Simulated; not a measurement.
TiNi: the effect of functional

Crystal: TiNi.

```
Ni Ti
1.0
     2.78946    0.00000    0.00000
     0.00000    2.78946    0.00000
     0.00000    0.00000    3.65165
Ni Ti
1 1
Cartesian
  0.0000 0.0000 0.0000
  1.3947 1.3947 1.8258
```

The cell comes from a database or a generator and needn't be the stable form of this composition.

The cell isn't the ideal one: volume scaled by 1.06.

Alike in all runs:

* Program: an electronic-structure code
* Task: single point
* Potentials or basis: all-electron LAPW, scalar-relativistic
* Basis error allowed: 0.001 eV/atom
* k mesh: 10 × 10 × 8
* Occupations: fermi-dirac, width 0.05 eV
* Spin: collinear spin, ferromagnetic start
* Starting moments: [1.0, 1.0] μB

| functional | cutoff | pressure (GPa) | moment (μB) |
| --- | --- | --- | --- |
| LDA | 257 eV (chosen from the basis error) | -18.8 | 0.00 |
| PBEsol | 257 eV (chosen from the basis error) | ? | ? |
| r2SCAN | 258 eV (chosen from the basis error) | -10.3 | 0.72 |

Problem. What does the run with functional PBEsol give?

Solution. Pressure -13.7 GPa; moment 0.00 μB.

Caveats: the starting moments weren't kept (some runs).

Wall-clock times with 2 atoms in the input: LDA single point, 26 s; PBEsol single point, 31 s; r2SCAN single point, 54 s. They ran on 2 threads of Arm Neoverse V2. This isn't a like-for-like benchmark. The hosts were shared with other jobs. The program was a development build.
